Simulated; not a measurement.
A plane-wave DFT run (scalar-relativistic PAW potentials unless the input names others): input and command.

```yaml
crystal:
  lattice:
    - [0.0, 2.257655, 2.269]
    - [2.269, 0.0, 2.269]
    - [2.269, 2.257655, 0.0]
  atoms:
    - { symbol: B, position: [0.0, 0.0, 0.0], spin: 2.0 }
    - { symbol: P, position: [0.75, 0.75, 0.75] }
basis:
  ecutwfc: 420
kpoints:
  mp_grid: { grid: [10, 10, 10] }
hamiltonian:
  xc: pbesol
scf:
  occupations: { method: gaussian, width: 0.05 }
  max_iter: 80
output:
  forces: true
  eigenvalues: true
  stress: true
```

```bash
dft run input.yaml --threads 1 --pin off --max-ram 1228MiB --backend cpu --events-out ev --progress --plain --runs-dir out
```

Problem. What is wrong with this input?

Solution. The program refuses it, because of a moment without spin polarisation (crystal.atoms[0].spin: not typed → 2.0). Without that key it is accepted.

Abridged log:
```
Error: inconsistent input (magnetization.spin_polarized): false but per-atom `spin:`, `per_species`, `initial_magnetization`, `magnetic_field`, or `spin_locking` is set
```